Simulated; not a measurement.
A (100) slab of Ti₆O (P-31m (No. 162)), 8 planes, outer planes Ti (top) and Ti (bottom), with 18 atoms (Ti16O2) in a surface cell of A = 24.292 Å², as cut from the bulk:

```
CELL_PARAMETERS angstrom
4.74921 0.00000 0.00000
0.00000 5.11489 0.00000
0.00000 0.00000 25.35523
ATOMIC_POSITIONS crystal
Ti 0.73973 0.83443 0.29580
Ti 0.26027 0.16557 0.29580
Ti 0.73973 0.33443 0.35480
Ti 0.26027 0.66557 0.35480
Ti 0.73973 0.83114 0.41265
Ti 0.26027 0.16886 0.41265
O 0.00000 0.50000 0.41265
Ti 0.73973 0.33443 0.47050
Ti 0.26027 0.66557 0.47050
Ti 0.73973 0.83443 0.52950
Ti 0.26027 0.16557 0.52950
Ti 0.73973 0.33114 0.58735
Ti 0.26027 0.66886 0.58735
O 0.00000 0.00000 0.58735
Ti 0.73973 0.83443 0.64520
Ti 0.26027 0.16557 0.64520
Ti 0.73973 0.33443 0.70420
Ti 0.26027 0.66557 0.70420
```

Theory: DFT PBE, scalar-relativistic, plane waves, PAW. Cutoff 420 eV; k points 7×7×1 on the computed 18-atom cell (Γ-centred); Gaussian smearing, width 0.10 eV; no spin polarisation.

The relaxed slab holds 2 formula units of Ti$_{6}$O and 4 further Ti. Against those formula units in the bulk and the further Ti in its standard state it lies 6.078 eV higher. The formation energy of Ti$_{6}$O from the standard states is -5.654 eV a formula unit (uncorrected, no zero-point or thermal terms).

(1) Over what range can the chemical potential of Ti vary, and what is the surface energy at both ends?

(2) How does its energy depend on growth conditions?

Spin polarisation was left out, and a magnetic state may lie lower.

## Answers

(1) In contact with the bulk, 6μ(Ti) + μ(O) is fixed. With Δμ counted from the standard states, Δμ(Ti) ≤ 0 keeps elemental Ti from forming, and Δμ(O) ≤ 0 requires Δμ(Ti) ≥ ΔH/6 = -0.942 eV. Other compounds of Ti and O can narrow this range. Then γ, the mean of both faces, = [6.078 eV − 4.00·Δμ(Ti)]/(2A). At the Ti-rich end (Δμ = 0): 6.078/(2 × 24.292) × 16.02 = 2.00 J/m². At the Ti-poor end: (6.078 + 3.768)/(2 × 24.292) × 16.02 = 3.25 J/m².

(2) It carries an excess of Ti, so its energy falls by 1.32 J/m² for each eV that μ(Ti) rises: Ti-rich conditions lower it; whether it appears depends on the other terminations.

Cost: 6 of the runs behind this (inputs of 2 to 18 atoms) took 5.6 s to 13 min of wall time each (median 64 s), on 1 to 4 threads of Intel Xeon 6975P-C (Granite Rapids) or Intel Xeon Platinum 8488C (Sapphire Rapids), where recorded. Among them: PBE cell relaxation (7 atoms), 88 s on 2 threads; PBE single point (2 runs, 7 to 18 atoms), 31 s to 2.8 min each on 2 threads; PBE relaxation (18 atoms), 13 min on 2 threads. Launch command of the longest: `dft run input.yaml --threads 2 --pin off --max-ram 5120MiB --backend cpu --events-out ev --progress --plain --runs-dir out`. Each time covers all that its run computed. Some hosts were shared with other jobs. The program was a development build.
